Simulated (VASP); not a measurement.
# Li3ClO under changes of volume

One of the cells (10.667 Å³/atom); the others are scaled copies at fixed shape and fractional positions:

```
Cl O Li
1.0
     3.76418    0.00000    0.00000
     0.00000    3.76418    0.00000
     0.00000    0.00000    3.76418
Cl O Li
1 1 3
Direct
  0.00000 0.00000 0.00000
  0.50000 0.50000 0.50000
  0.50000 0.50000 0.00000
  0.50000 0.00000 0.50000
  0.00000 0.50000 0.50000
```

The cell comes from a database or a generator and needn't be the stable form of this composition.

- Program: VASP 6.6.1
- Functional: LDA
- Potentials or basis: VASP PAW LDA potentials, release 64 (Cl, O, Li_sv)
- Cutoff: 520 eV
- k mesh: 6 × 6 × 6
- Occupations: gaussian, width 0.02 eV
- Spin: no spin polarisation

| volume (Å³/atom) | energy over the lowest point (meV/atom) | gap on the mesh (eV) |
| --- | --- | --- |
| 10.240 | ? | ? |
| 10.454 | 1.54 | 4.71 |
| 10.667 | 0.00 | 4.70 |
| 10.880 | 0.16 | 4.68 |
| 11.094 | 1.91 | 4.67 |

Question: What does the run at 10.240 Å³/atom give?

Answer: Energy over the lowest point 4.98 meV/atom; gap on the mesh 4.72 eV.

Worked out: A Birch-Murnaghan fit of order 2 (a polynomial in V^(-2/3)) to the other rows has its minimum at 10.75 Å³/atom with B0 = V·E''(V) = 63 GPa. It gives 5.01 meV/atom at 10.240 Å³/atom, against the run's 4.98. A straight line through the other rows of the gap, of slope -0.707 eV per unit of ln V (its deformation potential), extrapolates to 4.73 eV, against the run's 4.72.

Energies are extrapolated to zero smearing.

Caveats: the cutoff is under 1.25 times the usual one of these potentials, so pressure, stress and relaxed cells hold a basis-set (Pulay) error.

A mesh can miss the band edges.

Run times: 5 timed runs behind this (LDA equation of state; inputs of 5 atoms) needed 8.5 to 9.9 s of wall time each (median 8.7 s), on 2 MPI ranks of AMD EPYC 7R13 (Zen 3). Launch command: `mpirun -np 2 vasp_std > vasp.out`. The hosts were shared with other jobs.
